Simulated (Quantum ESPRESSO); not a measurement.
# ZrPbO3 (Pm-3m) in Quantum ESPRESSO: convergence with wavefunction cutoff

Aim: find how far wavefunction cutoff must go before the results for ZrPbO3 settle, at LDA. This setting moves, with any that are tied to it; all else stays.

Program: Quantum ESPRESSO 7.5. These are calculated values, not measurements. Logs are shortened: lines on timing, memory, paths and dates and some standing lists are left out, and cuts for length are marked.

## Step 1: The structure

It takes space group Pm-3m (No. 221, cubic). The conventional cell has a = 4.209 Å, b = 4.209 Å, c = 4.209 Å, α = 90.00°, β = 90.00°, γ = 90.00°. Around Pb (site symmetry m-3m) lie 12 O at 2.98 Å. Zr (site symmetry m-3m) is surrounded by 6 O at 2.10 Å. Around O (site symmetry 4/mmm) lie 2 Zr at 2.10 Å.

The cell is a database's computed one.

## Step 2: With wavefunction cutoff 34 Ry

The input, pw.in:

```
&CONTROL
  calculation = 'scf'
  prefix = 'pwscf'
  outdir = './tmp'
  pseudo_dir = './pseudo'
  tprnfor = .true.
  tstress = .true.
  disk_io = 'nowf'
/
&SYSTEM
  ibrav = 0
  nat = 5
  ntyp = 3
  ecutwfc = 34
  nbnd = 31
  occupations = 'smearing'
  smearing = 'fd'
  degauss = 0.00999582
/
&ELECTRONS
  conv_thr = 1d-09
  electron_maxstep = 120
  mixing_beta = 0.5
/
ATOMIC_SPECIES
Pb   207.2000 Pb.upf
Zr    91.2240 Zr.upf
O     15.9990 O.upf
CELL_PARAMETERS angstrom
   4.2089330000    0.0000000000    0.0000000000
   0.0000000000    4.2089330000    0.0000000000
   0.0000000000    0.0000000000    4.2089330000
ATOMIC_POSITIONS crystal
Pb     0.5000000000    0.5000000000    0.5000000000
Zr     0.0000000000    0.0000000000    0.0000000000
O      0.0000000000    0.5000000000    0.0000000000
O      0.0000000000    0.0000000000    0.5000000000
O      0.5000000000    0.0000000000    0.0000000000
K_POINTS automatic
6 6 6 0 0 0
```

Potentials or basis: PseudoDojo 0.4.1 SR LDA standard.

On the command line:

```bash
$ OMP_NUM_THREADS=1 pw.x -in pw.in > pw.out
```

pw.out:

```text
This program is part of the open-source Quantum ESPRESSO suite
     for quantum simulation of materials; please cite
         "P. Giannozzi et al., J. Phys.:Condens. Matter 21 395502 (2009);
         "P. Giannozzi et al., J. Phys.:Condens. Matter 29 465901 (2017);
         "P. Giannozzi et al., J. Chem. Phys. 152 154105 (2020);
     in publications or presentations arising from this work. More details at

     Message from routine setup:
     using ibrav=0 with symmetry is DISCOURAGED, use correct ibrav instead

     G-vector sticks info
     --------------------
     sticks:   dense  smooth     PW     G-vecs:    dense   smooth      PW
     Sum         673     673    221                13397    13397    2373

     Using Slab Decomposition

     bravais-lattice index     =            0
     lattice parameter (alat)  =       7.9537  a.u.
     unit-cell volume          =     503.1676 (a.u.)^3
     number of atoms/cell      =            5
     number of atomic types    =            3
     number of electrons       =        44.00
     number of Kohn-Sham states=           31
     kinetic-energy cutoff     =      34.0000  Ry
     charge density cutoff     =     136.0000  Ry
     scf convergence threshold =      1.0E-09
     mixing beta               =       0.5000
     number of iterations used =            8  plain     mixing
     Exchange-correlation= SLA  PW   NOGX NOGC
                           (   1   4   0   0   0   0   0)

     celldm(1)=   7.953731  celldm(2)=   0.000000  celldm(3)=   0.000000
     celldm(4)=   0.000000  celldm(5)=   0.000000  celldm(6)=   0.000000

     crystal axes: (cart. coord. in units of alat)
               a(1) = (   1.000000   0.000000   0.000000 )
               a(2) = (   0.000000   1.000000   0.000000 )
               a(3) = (   0.000000   0.000000   1.000000 )

[... 77 lines left out ...]
        k(   20) = (  -0.5000000  -0.5000000  -0.5000000), wk =   0.0092593

     Dense  grid:    13397 G-vectors     FFT dimensions: (  30,  30,  30)

     Check: negative core charge=   -0.000801

     Initial potential from superposition of free atoms

     starting charge      43.9964, renormalised to      44.0000
     Starting wfcs are   31 randomized atomic wfcs

     Self-consistent Calculation

     iteration #  1     ecut=    34.00 Ry     beta= 0.50
     Davidson diagonalization with overlap
     ethr =  1.00E-02,  avg # of iterations =  4.3

     total energy              =    -339.69655971 Ry
     estimated scf accuracy    <       0.90955464 Ry
[... 57 lines left out ...]
     iteration # 10     ecut=    34.00 Ry     beta= 0.50
     Davidson diagonalization with overlap
     ethr =  6.48E-12,  avg # of iterations =  2.0

     End of self-consistent calculation

          k = 0.0000 0.0000 0.0000 (  1743 PWs)   bands (ev):

   -37.9158 -16.1238 -16.1238 -16.1238  -8.2894  -7.8799  -7.8799  -6.6663
    -6.6663  -6.6663  -6.6350  -6.6350   2.5227   6.4831   6.4831   6.4831
     7.9310   7.9310   7.9310   8.5970   8.5970   8.5970  12.5141  12.5141
    12.5141  15.1583  15.1583  15.1583  16.0442  16.0442  18.2538
[... 122 lines left out ...]
   -37.8735 -16.3711 -16.3711 -16.3072  -7.3303  -7.0926  -7.0926  -6.6106
    -6.5911  -6.4075  -6.3851  -6.3851   2.3840   4.8683   4.8683   5.2504
     5.3368   5.3640   5.9426   8.8812   8.8812   9.1392  13.8943  13.8943
    14.1805  15.6534  15.6534  15.9729  19.0167  20.1097  20.5379

          k =-0.5000-0.5000-0.5000 (  1640 PWs)   bands (ev):

   -37.8538 -16.3621 -16.3621 -16.3621  -7.1317  -7.1317  -7.1317  -6.5639
    -6.5639  -6.2970  -6.2970  -6.2970   2.8593   4.6206   4.6206   4.6206
     5.2594   5.2594   5.4949   9.1467   9.1467   9.1467  14.4554  14.4554
    14.4554  16.0421  16.0421  16.0421  19.0548  19.0548  19.0548

     the Fermi energy is    10.2807 ev

!    total energy              =    -339.95563705 Ry
     estimated scf accuracy    <          3.1E-11 Ry
     smearing contrib. (-TS)   =      -0.00001444 Ry
     internal energy E=F+TS    =    -339.95562261 Ry

     The total energy is F=E-TS. E is the sum of the following terms:
     one-electron contribution =     -64.88690029 Ry
     hartree contribution      =      60.14237835 Ry
     xc contribution           =     -83.57848899 Ry
     ewald contribution        =    -251.63261168 Ry

     convergence has been achieved in  10 iterations

     Forces acting on atoms (cartesian axes, Ry/au):

     atom    1 type  1   force =     0.00000000    0.00000000    0.00000000
     atom    2 type  2   force =     0.00000000    0.00000000    0.00000000
     atom    3 type  3   force =     0.00000000    0.00000000    0.00000000
     atom    4 type  3   force =     0.00000000    0.00000000    0.00000000
     atom    5 type  3   force =     0.00000000    0.00000000    0.00000000

     Total force =     0.000000     Total SCF correction =     0.000000

     Computing stress (Cartesian axis) and pressure

          total   stress  (Ry/bohr**3)                   (kbar)     P=    -1320.24
  -0.00897482   0.00000000   0.00000000        -1320.24        0.00        0.00
   0.00000000  -0.00897482   0.00000000            0.00    -1320.24        0.00
   0.00000000   0.00000000  -0.00897482            0.00        0.00    -1320.24

=------------------------------------------------------------------------------=
   JOB DONE.
=------------------------------------------------------------------------------=
```

It took 15 s on 1 thread of Arm Neoverse V1, shared host; peak memory 0.05 GiB.

What came out:

```
Free energy            : -4625.3321 eV
Pressure               : -132.0 GPa
Band gap on the k mesh : 1.86 eV, indirect (least direct gap 2.19 eV)
```

## Step 3: With wavefunction cutoff 42 Ry

pw.in, as its differences from that of step 2:

```diff
@@ -13,3 +13,3 @@
   ntyp = 3
-  ecutwfc = 34
+  ecutwfc = 42
   nbnd = 31
```

Potentials or basis: PseudoDojo 0.4.1 SR LDA standard.

On the command line:

```bash
$ OMP_NUM_THREADS=1 pw.x -in pw.in > pw.out
```

It took 23 s on 1 thread of Arm Neoverse V1, shared host; peak memory 0.07 GiB.

Results:

* Free energy: -4637.9369 eV
* Pressure: -64.1 GPa
* Band gap on the k mesh: 2.12 eV, indirect (least direct gap 2.30 eV)

## Step 4: With wavefunction cutoff 50 Ry

pw.in, as its differences from that of step 3:

```diff
@@ -13,3 +13,3 @@
   ntyp = 3
-  ecutwfc = 42
+  ecutwfc = 50
   nbnd = 31
```

On the command line:

```bash
$ OMP_NUM_THREADS=1 pw.x -in pw.in > pw.out
```

Wall time 26 s (1 thread of Arm Neoverse V1, shared host); peak memory 0.08 GiB.

What came out:

* Free energy: -4642.3170 eV
* Pressure: -33.7 GPa
* Band gap on the k mesh: 2.16 eV, indirect (least direct gap 2.30 eV)

## Step 5: With wavefunction cutoff 59 Ry

pw.in, as its differences from that of step 4:

```diff
@@ -13,3 +13,3 @@
   ntyp = 3
-  ecutwfc = 50
+  ecutwfc = 59
   nbnd = 31
```

On the command line:

```bash
$ OMP_NUM_THREADS=1 pw.x -in pw.in > pw.out
```

Run time: 32 s. Hardware: 1 thread of Arm Neoverse V1, shared host; peak memory 0.09 GiB.

What came out:

```
Free energy            : -4643.9161 eV
Pressure               : -18.3 GPa
Band gap on the k mesh : 2.17 eV, indirect (least direct gap 2.33 eV)
```

## Step 6: With wavefunction cutoff 67 Ry

pw.in, as its differences from that of step 5:

```diff
@@ -13,3 +13,3 @@
   ntyp = 3
-  ecutwfc = 59
+  ecutwfc = 67
   nbnd = 31
```

Potentials or basis: PseudoDojo 0.4.1 SR LDA standard.

On the command line:

```bash
$ OMP_NUM_THREADS=1 pw.x -in pw.in > pw.out
```

Wall time 47 s (1 thread of Arm Neoverse V1, shared host); peak memory 0.11 GiB.

The run converged. Its results:

| Property | Result |
| --- | --- |
| Free energy | -4644.2796 eV |
| Pressure | -13.2 GPa |
| Band gap on the k mesh | 2.17 eV, indirect (least direct gap 2.33 eV) |

## Step 7: With wavefunction cutoff 76 Ry

pw.in, as its differences from that of step 6:

```diff
@@ -13,3 +13,3 @@
   ntyp = 3
-  ecutwfc = 67
+  ecutwfc = 76
   nbnd = 31
```

On the command line:

```bash
$ OMP_NUM_THREADS=1 pw.x -in pw.in > pw.out
```

It took 51 s on 1 thread of Arm Neoverse V1, shared host; peak memory 0.13 GiB.

Results (log left out):

```yaml
Free_energy: -4644.3640 eV
Pressure: -11.6 GPa
Band_gap_on_the_k_mesh: 2.17 eV, indirect (least direct gap 2.33 eV)
```

## Step 8: With wavefunction cutoff 84 Ry

pw.in, as its differences from that of step 7:

```diff
@@ -13,3 +13,3 @@
   ntyp = 3
-  ecutwfc = 76
+  ecutwfc = 84
   nbnd = 31
```

On the command line:

```bash
$ OMP_NUM_THREADS=1 pw.x -in pw.in > pw.out
```

Wall time 58 s (1 thread of Arm Neoverse V1, shared host); peak memory 0.15 GiB.

Results (log left out):

| Item | Value |
| --- | --- |
| Free energy | -4644.3736 eV |
| Pressure | -11.3 GPa |
| Band gap on the k mesh | 2.17 eV, indirect (least direct gap 2.33 eV) |

## Step 9: With wavefunction cutoff 101 Ry

pw.in, as its differences from that of step 8:

```diff
@@ -13,3 +13,3 @@
   ntyp = 3
-  ecutwfc = 84
+  ecutwfc = 101
   nbnd = 31
```

Potentials or basis: PseudoDojo 0.4.1 SR LDA standard.

On the command line:

```bash
$ OMP_NUM_THREADS=1 pw.x -in pw.in > pw.out
```

Wall time 95 s (1 thread of Arm Neoverse V1, shared host); peak memory 0.19 GiB.

Results (log left out):

```yaml
Free_energy: -4644.3745 eV
Pressure: -11.3 GPa
Band_gap_on_the_k_mesh: 2.17 eV, indirect (least direct gap 2.33 eV)
```

## Step 10: With wavefunction cutoff 126 Ry

pw.in, as its differences from that of step 9:

```diff
@@ -13,3 +13,3 @@
   ntyp = 3
-  ecutwfc = 101
+  ecutwfc = 126
   nbnd = 31
```

On the command line:

```bash
$ OMP_NUM_THREADS=1 pw.x -in pw.in > pw.out
```

It took 1.7 min on 1 thread of Arm Neoverse V1, shared host; peak memory 0.25 GiB.

Results (log left out):

```yaml
Free_energy: -4644.3750 eV
Pressure: -11.3 GPa
Band_gap_on_the_k_mesh: 2.17 eV, indirect (least direct gap 2.33 eV)
```

## Step 11: Result

| wavefunction cutoff | energy less the tightest run, at zero smearing (meV/atom) | pressure (GPa) | gap on the mesh (eV) | SCF cycles | CPU time (s) | peak memory (GiB) |
| --- | --- | --- | --- | --- | --- | --- |
| 34 Ry | 3808.60 | -132.02 | 1.863 | 10 | 15 | 0.05 |
| 42 Ry | 1287.62 | -64.06 | 2.118 | 10 | 23 | 0.07 |
| 50 Ry | 411.60 | -33.68 | 2.158 | 10 | 26 | 0.08 |
| 59 Ry | 91.79 | -18.30 | 2.173 | 10 | 32 | 0.09 |
| 67 Ry | 19.09 | -13.25 | 2.173 | 10 | 47 | 0.11 |
| 76 Ry | 2.21 | -11.60 | 2.174 | 10 | 51 | 0.13 |
| 84 Ry | 0.29 | -11.31 | 2.174 | 10 | 58 | 0.15 |
| 101 Ry | 0.11 | -11.28 | 2.174 | 10 | 95 | 0.19 |
| 126 Ry | 0.00 | -11.28 | 2.174 | 10 | 100 | 0.25 |

Against the tightest run, the energy stays within 1 meV/atom from 84 Ry on; the pressure stays within 0.1 GPa from 84 Ry on; the gap on the mesh stays within 0.01 eV from 59 Ry on. The tightest run that finished is the yardstick and may itself not be fully converged.

Caveats: spin-orbit coupling is left out, which as a rule narrows the gap of such compounds by several tenths of an eV.
